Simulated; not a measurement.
# H2Pt12Se: reference runs

Aim: a first look at H2Pt12Se with PBE, on the cell as given.

Program: an electronic-structure code. These are calculated values, not measurements. Logs are shortened: lines on timing, memory, paths and dates and some standing lists are left out, and cuts for length are marked.

## (1) The cell of the first run

The cell holds a slab with vacuum, 15 atoms: a = 5.538 Å, b = 5.538 Å, c = 24.706 Å, α = 90.00°, β = 90.00°, γ = 120.00°.

## (2) Single point, PBE

Contents of input.yaml:

```yaml
crystal:
  lattice:
    - [5.5377774675, 0.0, 0.0]
    - [-2.7688887338, 4.7958559674, 0.0]
    - [0.0, 0.0, 24.7057763682]
  atoms:
    - { symbol: Pt, position: [0.3333333333, 0.1666666667, 0.3238109129] }
    - { symbol: Pt, position: [0.3333333333, 0.6666666667, 0.3238109129] }
    - { symbol: Pt, position: [0.8333333333, 0.1666666667, 0.3238109129] }
    - { symbol: Pt, position: [0.8333333333, 0.6666666667, 0.3238109129] }
    - { symbol: Pt, position: [0.6666666667, 0.3333333333, 0.4153193986] }
    - { symbol: Pt, position: [0.6666666667, 0.8333333333, 0.4153193986] }
    - { symbol: Pt, position: [0.1666666667, 0.3333333333, 0.4153193986] }
    - { symbol: Pt, position: [0.1666666667, 0.8333333333, 0.4153193986] }
    - { symbol: Pt, position: [0.0, 0.5, 0.5068278844] }
    - { symbol: Pt, position: [0.0, 0.0, 0.5068278844] }
    - { symbol: Pt, position: [0.5, 0.5, 0.5068278844] }
    - { symbol: Pt, position: [0.5, 0.0, 0.5068278844] }
    - { symbol: Se, position: [0.2159722257, 0.5484156262, 0.6166038315] }
    - { symbol: H, position: [0.1666666667, 0.3333333333, 0.6608080687] }
    - { symbol: H, position: [0.1666666667, 0.3333333333, 0.5723995942] }
hamiltonian:
  xc: pbe
  pseudopotentials: { kind: paw }
kpoints:
  mp_grid: { grid: [6, 6, 1] }
scf:
  occupations: { method: fermi_dirac, width: 0.05 }
output:
  forces: true
  eigenvalues: true
  write_density: true
  write_potential: true
  elf: true
  volumetric_format: npy
efield:
  axis: 3
  dipole_correction: true
  ramp_width: 0.04
```

Potentials or basis: built-in PAW.

Command:

```sh
$ dft run input.yaml --threads 4 --pin off --max-ram 11264MiB --backend cpu --events-out ev --progress --plain --runs-dir out
```

Log:

```text
Warning: RAYON_NUM_THREADS=4 ignored (pool sized by the plan → 4); use --threads N
Engine: dft, aarch64-unknown-linux-gnu
Pseudopotentials: kind: paw
[... 87 lines left out ...]
  k-point 1: bands = ["-95.2296", "-95.2133", "-95.1969", "-95.1912", "-94.9308", "-94.8474", "-94.7665", "-94.7493", "-94.7461", "-94.7369", "-94.7289", "-94.7005", "-49.6461", "-49.6320", "-49.6229", "-49.5128", "-49.4840", "-49.4691", "-49.4608", "-49.3898", "-49.3754", "-49.3627", "-49.3313", "-49.3039", "-49.2961", "-49.2824", "-49.2696", "-49.2312", "-49.2265", "-49.2188", "-49.0808", "-49.0771", "-49.0113", "-49.0080", "-49.0063", "-49.0004", "-48.9852", "-48.9562", "-48.9292", "-48.9209", "-48.9078", "-48.8821", "-48.7685", "-48.7425", "-48.7393", "-48.7277", "-48.7108", "-48.6908", "-44.6591", "-44.6471", "-44.5210", "-44.4384", "-44.4238", "-10.4265", "-5.8509", "-4.2959", "-3.6475", "-3.4313", "-3.3086", "-3.2416", "-3.2143", "-3.0621", "-3.0179", "-2.7844", "-2.6379", "-2.5974", "-2.5777", "-2.3725", "-2.3064", "-2.2408", "-1.4551", "-1.0332", "-0.9905", "-0.8091", "-0.5780", "-0.5377", "-0.5129", "-0.4791", "-0.3880", "-0.3329", "-0.1799", "-0.1158", "-0.0253", "0.1040", "0.1247", "0.1851", "0.2020", "0.3958", "0.5001", "0.5449", "0.6906", "1.3372", "1.4377", "1.5444", "1.5985", "1.6615", "1.6963", "1.7690", "1.8076", "1.9390", "2.0006", "2.4594", "2.4956", "2.5180", "2.6121", "2.7194", "2.8596", "2.8741", "2.9472", "3.0458", "3.1053", "3.1913", "3.1991", "3.2275", "3.2385", "3.3079", "3.4939", "3.5111", "3.5520", "3.5573", "3.5816", "4.1010", "5.0007", "5.0170", "5.1040", "5.7870", "5.8149", "6.4576", "6.9985", "7.2351", "7.4835", "7.6987", "8.4788", "8.8554", "8.9993", "9.2487", "9.3437", "9.5111", "9.6566", "9.7606", "10.0125"]
  k-point 2: bands = ["-95.2268", "-95.2151", "-95.1963", "-95.1929", "-94.9306", "-94.8472", "-94.7626", "-94.7521", "-94.7464", "-94.7377", "-94.7292", "-94.7006", "-49.6127", "-49.5995", "-49.5571", "-49.5014", "-49.4818", "-49.4611", "-49.4558", "-49.4239", "-49.4079", "-49.3664", "-49.3477", "-49.3137", "-49.2994", "-49.2592", "-49.2256", "-49.2046", "-49.1980", "-49.1670", "-49.1185", "-49.0713", "-49.0408", "-49.0399", "-49.0381", "-49.0062", "-49.0019", "-48.9919", "-48.9692", "-48.9282", "-48.9240", "-48.8807", "-48.7626", "-48.7454", "-48.7401", "-48.7264", "-48.7128", "-48.6912", "-44.6591", "-44.6471", "-44.5210", "-44.4384", "-44.4238", "-10.4169", "-5.1832", "-3.8742", "-3.5797", "-3.1297", "-2.9393", "-2.7874", "-2.7544", "-2.7252", "-2.6207", "-2.5479", "-2.4026", "-2.2785", "-2.2666", "-2.0313", "-1.7747", "-1.6741", "-1.4216", "-1.1031", "-1.0837", "-1.0262", "-0.8515", "-0.8110", "-0.6283", "-0.5432", "-0.4746", "-0.3792", "-0.2383", "-0.1767", "-0.0516", "0.1811", "0.2003", "0.2846", "0.2970", "0.3394", "0.3526", "0.4393", "0.7961", "0.8833", "0.9320", "0.9670", "1.0926", "1.1090", "1.1631", "1.2526", "1.3040", "1.4672", "1.5519", "1.5829", "1.6633", "1.7296", "2.1456", "2.1633", "2.1961", "2.3871", "2.4346", "2.4474", "2.5825", "2.6336", "2.6551", "2.8072", "3.0287", "3.1157", "3.2041", "3.2311", "3.3082", "3.5008", "3.5184", "4.2790", "5.3617", "5.3830", "5.7371", "6.0748", "6.1470", "6.4886", "6.9855", "7.8165", "8.0915", "8.4101", "9.0994", "9.2023", "9.4279", "9.5231", "9.6590", "9.8063", "10.1894", "10.3022", "10.5738"]
  k-point 19: bands = ["-95.2265", "-95.2120", "-95.2021", "-95.1905", "-94.9303", "-94.8477", "-94.7579", "-94.7567", "-94.7461", "-94.7381", "-94.7278", "-94.7017", "-49.5893", "-49.5737", "-49.4978", "-49.4808", "-49.4692", "-49.4683", "-49.4547", "-49.4511", "-49.4483", "-49.4291", "-49.3279", "-49.3144", "-49.2732", "-49.2464", "-49.2263", "-49.1890", "-49.1792", "-49.1541", "-49.0840", "-49.0837", "-49.0649", "-49.0610", "-49.0575", "-49.0382", "-49.0004", "-48.9890", "-48.9720", "-48.9513", "-48.9447", "-48.8810", "-48.7543", "-48.7540", "-48.7373", "-48.7265", "-48.7109", "-48.6940", "-44.6591", "-44.6471", "-44.5210", "-44.4384", "-44.4238", "-10.4124", "-4.3311", "-4.2629", "-3.5544", "-2.8963", "-2.6902", "-2.4536", "-2.4290", "-2.4257", "-2.3777", "-2.3593", "-2.3015", "-1.8520", "-1.8211", "-1.6933", "-1.5605", "-1.4820", "-1.4245", "-1.3537", "-1.1025", "-1.0638", "-1.0347", "-0.9846", "-0.8452", "-0.8330", "-0.4045", "-0.3751", "-0.1066", "-0.0693", "-0.0399", "-0.0203", "0.1106", "0.1528", "0.3111", "0.3240", "0.3449", "0.3716", "0.3981", "0.4659", "0.4765", "0.4855", "0.5533", "0.7770", "1.0358", "1.0951", "1.1053", "1.4063", "1.4369", "1.5031", "1.6356", "1.6476", "1.7121", "1.7311", "1.8253", "1.8969", "1.9235", "2.3494", "2.4031", "2.4210", "2.4345", "2.7169", "2.8362", "3.0943", "3.1929", "3.2472", "3.2634", "3.5102", "3.5408", "4.8594", "5.0809", "5.4472", "5.4559", "6.1685", "6.2636", "7.0760", "7.5975", "8.0704", "8.2036", "8.3360", "8.9027", "9.3495", "9.6909", "9.7713", "10.0515", "10.2124", "10.3282", "10.6708", "10.7787"]
```

rho_z.tsv:

```text
# z_ang	rho[e/angstrom^3]
# format = dft-planar-average/11
# lattice	5.537777467	0.000000000	0.000000000
# lattice	-2.768888734	4.795855967	0.000000000
# lattice	0.000000000	0.000000000	24.705776368
# sites	15
# site	78	1.384444367	0.799309328	8.000000000
# site	78	-0.000000000	3.197237312	8.000000000
# site	78	4.153333100	0.799309328	8.000000000
# site	78	2.768888733	3.197237312	8.000000000
# site	78	2.768888734	1.598618656	10.260788183
# site	78	1.384444367	3.996546639	10.260788183
# site	78	0.000000000	1.598618656	10.260788183
# site	78	-1.384444367	3.996546639	10.260788183
# site	78	-1.384444367	2.397927984	12.521576369
# site	78	0.000000000	0.000000000	12.521576369
# site	78	1.384444367	2.397927984	12.521576369
# site	78	2.768888734	0.000000000	12.521576369
# site	34	-0.322495724	2.630122354	15.233676369
# site	1	0.000000000	1.598618656	16.325776368
# site	1	0.000000000	1.598618656	14.141576368
0.000000	5.424562e-8
0.137254	-3.562732e-7
0.274509	6.355102e-7
0.411763	-8.478643e-7
0.549017	1.009405e-6
0.686272	-1.042894e-6
[... 172 lines left out ...]
24.431268	-6.032567e-7
24.568522	2.933962e-7
```

Run time: 70 s. Hardware: 4 threads of Arm Neoverse V2, shared host; peak memory 2.7 GiB.

What came out:

```yaml
Free_energy: -155771.8788 eV
Largest_force: 0.943 eV/Å
Band_gap_on_the_k_mesh: none (metal or under the smearing width)
Work_function_of_the_upper_face: 4.60 eV
Work_function_of_the_lower_face: 5.77 eV
Dipole_across_the_slab: 0.172 e·Å
```

Forces on the atoms (eV/Å):
```
Pt  -0.001  0.010 -0.561
Pt   0.017 -0.011 -0.536
Pt   0.000  0.010 -0.539
Pt  -0.005  0.012 -0.505
Pt  -0.024 -0.003 -0.097
Pt  -0.031  0.005 -0.058
Pt   0.000 -0.026 -0.215
Pt   0.028 -0.024 -0.064
Pt  -0.457  0.083  0.576
Pt   0.020 -0.104  0.560
Pt   0.320  0.069  0.562
Pt   0.001  0.048  0.458
Se   0.150  0.057  0.929
H   -0.230  0.287 -0.392
H    0.212 -0.413 -0.116
```

Levels at points of the mesh, in eV from the Fermi level:
```csv
k point,band 115,band 116,band 117,band 118,band 119,band 120
"(0.00, 0.00, 0.00)",0.51,0.53,0.56,0.62,0.62,0.63
"(0.00, -0.50, 0.00)",-0.40,-0.15,-0.06,-0.01,0.05,0.28
"(-0.50, 0.00, 0.00)",-0.40,-0.14,-0.11,0.01,0.03,0.27
"(-0.50, -0.50, 0.00)",-0.40,-0.15,-0.05,0.01,0.02,0.27
```

The run has no spin-orbit coupling, so splittings on Pt are missing.
